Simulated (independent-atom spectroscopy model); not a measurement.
# Microprobe k-ratios of In₂Se₃

Material: In₂Se₃, density 5.563 g/cm³ (from a cell in the Crystallography Open Database). Simulated microprobe data: single-scattering Monte Carlo (8000 tracks, Dirac elastic cross sections, Joy-Luo stopping), k-ratios against notional pure-element standards, absorption on the way out, no fluorescence or Coster-Kronig feeding. H to Be give no line.

Beam 25 keV at normal incidence, take-off angle 52.5°.

```csv
line,mass share (%),k-ratio,k / mass fraction,escaping fraction,mean depth (nm)
In Lα,49.2,0.438,0.89,0.73,710
Se Lα,50.8,0.318,0.63,0.37,770
```

Run: 1.2 s of CPU time on 1 thread of Intel(R) Xeon(R) Processor @ 2.60GHz (shared host), peak memory 0.87 GiB. The time includes the standards where they had not yet been cached.
